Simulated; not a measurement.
# PHPbO4: a ladder of calculations

Cell of run 1: a computed structure from the Materials Project (it need not be an observed phase), taken as it stands.

Space group P2/c (No. 13); a = 4.7970, b = 6.6660, c = 5.8509 Å, β = 97.06°.

```csv
site,Wyckoff,site symmetry,x,y,z
H,2a,-1,0.0000,0.0000,0.5000
P,2e,2,0.0000,0.7113,0.2500
Pb,2f,2,0.5000,0.3005,0.2500
O7,4g,1,0.7579,0.5813,0.1286
O11,4g,1,0.8822,0.8467,0.4345
```

One atom of each set is listed.

All runs are DFT with the program (plane waves and PAW, scalar-relativistic unless spin–orbit coupling is named, Γ-centred meshes, Fermi–Dirac smearing where given) in this cell.

Run 1: PBE, atoms as given; 420 eV, 4×3×4 k-points, smearing 0.02 eV.
Run 2: r2SCAN, atoms as given; 500 eV, 4×3×4 k-points, smearing 0.02 eV.
Run 3: PBE with spin–orbit coupling, atoms as given; 420 eV, 4×3×4 k-points, smearing 0.02 eV.

Question: What does each run give, and what moves the gradients most?

Answer: 

```json
{"run": "1", "H V_zz (η)": "0.52 (0.42)", "Pb V_zz (η)": "-17.03 (0.60)", "O7 V_zz (η)": "9.22 (0.65)", "O11 V_zz (η)": "9.51 (0.54)"}
{"run": "2", "H V_zz (η)": "0.38 (0.60)", "Pb V_zz (η)": "-18.49 (0.52)", "O7 V_zz (η)": "9.40 (0.62)", "O11 V_zz (η)": "9.70 (0.53)"}
{"run": "3", "H V_zz (η)": "0.53 (0.42)", "Pb V_zz (η)": "-17.89 (0.58)", "O7 V_zz (η)": "9.17 (0.70)", "O11 V_zz (η)": "9.52 (0.54)"}
```

V_zz in 10²¹ V/m²; 4 of the 5 sets of like atoms are followed. Against run 1, the gradient tensors on these sites move by at most 1.46 in run 2 (Pb), 0.86 in run 3 (Pb). Taken one at a time, the functional (r2SCAN with its higher cutoff) moves the tensors on these sites by up to 1.46 (largest principal value of the change, on Pb), spin–orbit coupling by 0.86 (Pb).

In run 2 the atoms aren't at the calculated equilibrium (largest force 0.42 eV/Å).

Timing: 3 timed runs behind this (inputs of 14 atoms) took 19 s to 2.3 min of wall time each, on one thread of Intel Xeon Platinum 8259CL (Skylake/Cascade Lake). Launch command: `dft run input.yaml --threads 1 --pin off --max-ram 2560MiB --backend cpu --events-out ev --progress --plain --runs-dir out`. The hosts were shared, so the times are rough. The program was a development build.
